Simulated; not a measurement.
The system is BePd.

```
Pd Be
1.0
     2.81300    0.00000    0.00000
     0.00000    2.81300    0.00000
     0.00000    0.00000    2.81300
Pd Be
1 1
Direct
  0.50000 0.50000 0.50000
  0.00000 0.00000 0.00000
```

```yaml
Program: an electronic-structure code
Task: single point
Functional: PBEsol
Potentials_or_basis: built-in PAW
Cutoff: "420 eV (not typed: the program's choice for these potentials)"
k_mesh: 9 × 9 × 9
Occupations: fermi-dirac, width 0.05 eV
Spin: no spin polarisation
```

On this cell: pressure -3.1 GPa; largest force zero by symmetry; band gap on the k mesh none (metal or under the smearing width).

The same run follows on a disturbed copy (atoms moved at random, drawn with an rms of 0.05 Å):

```
CELL_PARAMETERS angstrom
2.81300 0.00000 0.00000
0.00000 2.81300 0.00000
0.00000 0.00000 2.81300
ATOMIC_POSITIONS crystal
Pd 0.50001 0.50375 0.51083
Be 0.01963 0.01033 0.00156
```

Problem. What does the disturbed cell give?

Solution. The energy (extrapolated to zero smearing) moves by +4.3 meV/atom; pressure -2.8 GPa; largest force 0.270 eV/Å; band gap on the k mesh none (metal or under the smearing width).

Forces on the atoms (eV/Å):
```
Pd   0.233  0.079 -0.111
Be  -0.233 -0.079  0.111
```

Stress tensor (GPa, compression positive):
```
-2.98  0.11 -0.16
 0.11 -2.75 -0.05
-0.16 -0.05 -2.78
```

Caveats: the PAW data sets come from PBE, with cores solved anew for the run's functional, which leaves a small shift of forces and pressure.

Time and hardware: of two timed runs behind this (PBEsol single point; inputs of 2 atoms), the shorter needed 0.45 s of wall time and the longer 3.5 s, on 2 threads of Arm Neoverse V2. Launch command: `dft run input.yaml --threads 2 --pin off --max-ram 5632MiB --backend cpu --events-out ev --progress --plain --runs-dir out`. The hosts were shared, so the times are rough. The program was a development build.
